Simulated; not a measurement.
Crystal: ZnO.

```
Zn O
1.0
     3.28797    0.00000    0.00000
    -1.64398    2.84746    0.00000
     0.00000    0.00000    7.13044
Zn O
2 2
Direct
  0.00000 0.00000 0.25000
  0.00000 0.00000 0.75000
  0.66667 0.33333 0.75000
  0.33333 0.66667 0.25000
```

Measurements of this composition are mostly on another form, of space group No. 186.

* Program: an electronic-structure code
* Task: single point
* Functional: PBE
* Potentials or basis: all-electron LAPW, scalar-relativistic
* Cutoff: 466 eV (chosen from the basis error)
* Basis error allowed: 0.001 eV/atom
* k mesh: 9 × 9 × 4
* Occupations: fermi-dirac, width 0.05 eV
* Spin: no spin polarisation

On this cell: pressure -0.7 GPa; largest force under 0.003 eV/Å; band gap on the k mesh 0.84 eV, direct.

The same run follows on a disturbed copy (atoms moved at random, drawn with an rms of 0.05 Å):

```
CELL_PARAMETERS angstrom
3.28797 0.00000 0.00000
-1.64398 2.84746 0.00000
0.00000 0.00000 7.13044
ATOMIC_POSITIONS crystal
Zn 0.97821 0.98413 0.24926
Zn 0.00506 0.00443 0.74880
O 0.65885 0.32657 0.75104
O 0.34959 0.66747 0.25571
```

Problem. What changes?

Solution. The energy moves by +23.5 meV/atom; pressure 0.0 GPa; largest force 1.678 eV/Å; band gap on the k mesh 0.72 eV, direct.

Forces in eV/Å, atoms in the order of the input:
```
Zn   1.466  0.799  0.066
Zn  -0.325 -0.353  0.006
O    0.331  0.357  0.001
O   -1.471 -0.804 -0.073
```

Stress tensor (GPa, compression positive):
```
 2.45  3.97 -0.15
 3.97 -2.71 -0.07
-0.15 -0.07  0.25
```

Caveats: an odd mesh through Γ misses points on the zone boundary, where band edges often lie.

Of two timed runs behind this (PBE single point; inputs of 4 atoms), the shorter needed 29 s of wall time and the longer 4.9 min, on 2 threads of Arm Neoverse V1. Launch command: `dft run input.yaml --threads 2 --pin off --max-ram 6144MiB --backend cpu --events-out ev --progress --plain --runs-dir out`. The hosts were shared, and the program was a development build.
